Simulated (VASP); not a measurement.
A run of VASP 6.6.1 is set up as follows.

INCAR

```
  PREC = Accurate
  ENCUT = 600
  EDIFF = 1E-7
  ISMEAR = 0
  SIGMA = 0.03
  LREAL = F
  LASPH = T
  NELM = 80
  ALGO = Normal
  ISIF = 3
  LWAVE = F
  LCHARG = F
  GGA = PE
  IVDW = 12
  IBRION = 2
  NSW = 90
  EDIFFG = -0.005
  LATTICE_CONSTRAINTS = .TRUE. .TRUE. .FALSE.
  KPAR = 4
```

Contents of KPOINTS:

```
regular mesh
0
Gamma
  9 9 1
```

File POSCAR:

```
PtSe2                                   
1.0
    3.7496855849      0.0000000000      0.0000000000
   -1.8748427925      3.2473229690      0.0000000000
    0.0000000000      0.0000000000     35.7170000000
  Se              Pt            
     8     4
Direct
     0.6666666699999979    0.3333333300000021    0.2575440991351267
     0.3333333300000021    0.6666666699999979    0.3302187532180956
     0.6666666699999979    0.3333333300000021    0.3953450855495583
     0.3333333300000021    0.6666666699999979    0.4678383182203616
     0.6666666699999979    0.3333333300000021    0.5321616817796383
     0.3333333300000021    0.6666666699999979    0.6046549144504415
     0.6666666699999979    0.3333333300000021    0.6697812467819048
     0.3333333300000021    0.6666666699999979    0.7424559008648730
     0.0000000000000000    0.0000000000000000    0.2943484926984923
     0.0000000000000000    0.0000000000000000    0.4316112116262178
     0.0000000000000000    0.0000000000000000    0.5683887883737822
     0.0000000000000000    0.0000000000000000    0.7056515073015077
```

Potentials or basis: VASP PAW PBE potentials, release 64 (Se, Pt).

The run is started by

```bash
$ cat potpaw_PBE.64/Se/POTCAR potpaw_PBE.64/Pt/POTCAR > POTCAR
$ mpirun -np 4 vasp_std > vasp.out
```

**Question.** Estimate the space group after relaxing (to 0.05 Å).

**Answer.** P-3m1 (No. 164).

**Question.** Predict the dispersion energy per atom.

**Answer.** -0.436 eV.

**Question.** Estimate the band gap on the k mesh.

**Answer.** None (metal or under the smearing width).

**Question.** Predict the relaxed volume.

**Answer.** 36.26 Å³/atom.

Final structure:
```
Se Pt
1.0
     3.75086    0.00000    0.00000
    -1.87543    3.24834    0.00000
     0.00000    0.00000   35.71700
Se Pt
8 4
Cartesian
  1.8754 1.0828 9.2163
  0.0000 2.1656 11.8099
  1.8754 1.0828 14.1320
  0.0000 2.1656 16.7183
  1.8754 1.0828 18.9987
  0.0000 2.1656 21.5850
  1.8754 1.0828 23.9071
  0.0000 2.1656 26.5007
  0.0000 0.0000 10.5295
  0.0000 0.0000 15.4257
  -1.8754 3.2483 20.2913
  0.0000 0.0000 25.1875
```

The run has no spin-orbit coupling, so splittings on Pt are missing.

The PBE+D3(BJ) cell relaxation behind this (12 atoms in its input) took 18 min (wall time) on 4 MPI ranks of Intel Xeon 6975P-C (Granite Rapids). The host was shared, so the time is rough.
